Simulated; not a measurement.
**Spin–orbit splittings in YS**

```yaml
crystal:
  lattice:
    - [0.00000, 2.76250, 2.76250]
    - [2.76250, 0.00000, 2.76250]
    - [2.76250, 2.76250, 0.00000]
  atoms:
    - { symbol: Y, position: [0.50000, 0.50000, 0.50000] }
    - { symbol: S, position: [0.00000, 0.00000, 0.00000] }
```

Atom numbers follow the list: Y1, S2.

Structure from Materials Project entry mp-1534 (possibly hypothetical), not relaxed further.

Spin polarisation is left out, and whether a magnetic state lies lower isn't shown here.

All numbers are computed: DFT, LDA, all-electron LAPW, scalar-relativistic; DFT, LDA, all-electron LAPW, Dirac equation with spin-orbit coupling.

Numerical set-up: a Γ-centred 10×10×10 k mesh, Fermi–Dirac smearing of 0.03 eV, basis error target 0.25 meV/atom, no spin polarisation.

Levels between -4 and 0 eV, each run counted from its own valence-band top where it has a gap, else its Fermi level. Scalar levels are listed once for both spins; with the coupling every spinor state is counted. Levels near the edges of the range can cross them.

(1) At Γ (0.000, 0.000, 0.000) the scalar-relativistic levels are -3.39 (×3), -0.22 (×3). What are they with spin–orbit coupling?

(2) At K (0.375, 0.375, 0.750) the scalar-relativistic levels are -0.61. What are they with spin–orbit coupling?

## Answers

(1) -3.48 (×2), -3.35 (×4), -0.23 (×4), -0.19 (×2).

(2) -0.61 (×2).

Of two timed runs behind this (inputs of 2 atoms), the shorter took 15 s of wall time and the longer 80 s, on one thread (processor not recorded). The program was a development build.
